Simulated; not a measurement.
Something may be wrong with this calculation of SiO2 (Cristobalite).

input.yaml

```yaml
crystal:
  lattice:
    - [4.982, 0.0, 0.0]
    - [0.0, 4.982, 0.0]
    - [0.0, 0.0, 6.963]
  atoms:
    - { symbol: Si, position: [0.79897, 0.20103, 0.75] }
    - { symbol: Si, position: [0.70103, 0.70103, 0.5] }
    - { symbol: Si, position: [0.20103, 0.79897, 0.25] }
    - { symbol: Si, position: [0.29897, 0.29897, 0.0] }
    - { symbol: O, position: [0.10347, 0.23989, 0.82187] }
    - { symbol: O, position: [0.26011, 0.60347, 0.07187] }
    - { symbol: O, position: [0.89653, 0.76011, 0.32187] }
    - { symbol: O, position: [0.73989, 0.39653, 0.57187] }
    - { symbol: O, position: [0.60347, 0.26011, 0.92813] }
    - { symbol: O, position: [0.76011, 0.89653, 0.67813] }
    - { symbol: O, position: [0.39653, 0.73989, 0.42813] }
    - { symbol: O, position: [0.23989, 0.10347, 0.17813] }
hamiltonian:
  xc: pbe
  pseudopotentials: { kind: paw }
kpoints:
  mp_grid: { grid: [6, 6, 4] }
scf:
  occupations: { method: fermi_dirac, width: 0.05 }
  max_iter: 100
output:
  forces: true
  stress: true
  eigenvalues: true
relax:
  f_tol: 1.0e-09
  max_steps: 30
  cell: { stress_tol: 0.05 }
```

Potentials or basis: built-in PAW.

Command:

```console
$ dft run input.yaml --threads 4 --pin off --max-ram 11264MiB --backend cpu --events-out ev --progress --plain --runs-dir out
```

Output:

```text
Warning: RAYON_NUM_THREADS=4 ignored (pool sized by the plan → 4); use --threads N
The last accepted step is kept in <dir> (removed where the run ends without a failure and the disk answers)
Engine: dft, aarch64-unknown-linux-gnu
Pseudopotentials: kind: paw
Pseudopotential: Si, paw, valence charge 4, recommended cutoff 420 eV (normal), Si.paw
Pseudopotential: O, paw, valence charge 6, recommended cutoff 420 eV (normal), O.paw
Functional definition: PBE
  parameter kappa = 0.804
[... 225 lines left out ...]
SCF 21 converged in 7 iterations: F = -7096.347614 eV  dr2 = 5.29e-11
relax step  21: F+E_penalty+E_count = -7096.34761393 eV  Δ(F+E_penalty+E_count) = -2.819e-11 eV  max|allowed force component| = 2.244e-6 eV/Å  Δτ_max = 0.0000 Å  P = -0.000 GPa  Ω = 180.206 Å³  energy of the carried Pulay correction = -2.404e-2 eV  (7 SCF iters, rejected (line search))
iter 1 solved again at ethr=4.30e-12 eV; its pass at ethr=3.10e-3 eV (dr2=2.75e-9 eV) is discarded
SCF iter   1: F=—  HF=-7096.347065 eV  |F-HF|=—  |Δ(HF+E_count)|=         —  Δρ=2.65e-6  dr2=3.81e-9  ethr=4.30e-12  ⟨swp⟩=2.1  Hψ=5234  notcnv=0
SCF iter   2: F=—  HF=-7096.347614 eV  |F-HF|=—  |Δ(HF+E_count)|=   5.49e-4  Δρ=1.65e-6  dr2=1.76e-9  ethr=4.30e-12  ⟨swp⟩=3.4  Hψ=3207  notcnv=0
SCF iter   3: F=—  HF=-7096.347614 eV  |F-HF|=—  |Δ(HF+E_count)|=  1.14e-10  Δρ=1.10e-6  dr2=6.71e-10  ethr=2.74e-12  ⟨swp⟩=1.0  Hψ=1320  notcnv=0
SCF iter   4: F=—  HF=-7096.347614 eV  |F-HF|=—  |Δ(HF+E_count)|=  9.82e-11  Δρ=8.57e-7  dr2=4.08e-10  ethr=1.05e-12  ⟨swp⟩=1.0  Hψ=1320  notcnv=0
SCF iter   5: F=—  HF=-7096.347614 eV  |F-HF|=—  |Δ(HF+E_count)|=  4.91e-11  Δρ=6.98e-7  dr2=2.63e-10  ethr=1.00e-12  ⟨swp⟩=1.0  Hψ=1320  notcnv=0
SCF iter   6: F=—  HF=-7096.347614 eV  |F-HF|=—  |Δ(HF+E_count)|=  6.37e-11  Δρ=4.72e-7  dr2=1.21e-10  ethr=1.00e-12  ⟨swp⟩=1.0  Hψ=1320  notcnv=0
SCF iter   7: F=-7096.347614 eV  HF=-7096.347614 eV  |F-HF|=1.73e-11  |Δ(HF+E_count)|=  3.00e-11  Δρ=3.10e-7  dr2=5.19e-11  ethr=1.00e-12  ⟨swp⟩=4.0  Hψ=3747  notcnv=0
SCF 22 converged in 7 iterations: F = -7096.347614 eV  dr2 = 5.19e-11
relax step  22: F+E_penalty+E_count = -7096.34761394 eV  Δ(F+E_penalty+E_count) = -4.666e-9 eV  max|allowed force component| = 2.239e-6 eV/Å  Δτ_max = 0.0000 Å  P = -0.000 GPa  Ω = 180.206 Å³  energy of the carried Pulay correction = -2.404e-2 eV  (7 SCF iters, rejected (line search))
iter 1 solved again at ethr=4.33e-12 eV; its pass at ethr=3.10e-3 eV (dr2=2.77e-9 eV) is discarded
SCF iter   1: F=—  HF=-7096.347065 eV  |F-HF|=—  |Δ(HF+E_count)|=         —  Δρ=2.65e-6  dr2=3.82e-9  ethr=4.33e-12  ⟨swp⟩=2.1  Hψ=5234  notcnv=0
```

How did it end, and where is the flaw?

The calculation hadn't finished when its time ran out. The input holds a flaw that was put in on purpose: a force tolerance that can't be met (relax.f_tol = 1e-09).

A sound run on the same cell differs in these lines of the main input:
```diff
@@ -26 +25,0 @@
-  max_iter: 100
@@ -32,2 +31,2 @@
-  f_tol: 1.0e-09
-  max_steps: 30
+  f_tol: 0.01
+  max_steps: 40
```

Timing: of two timed runs behind this (inputs of 12 atoms; 1 unconverged or failed), the shorter lasted 78 s of wall time and the longer 2.1 min, on 4 threads of Arm Neoverse V1. The hosts were shared, and the program was a development build.
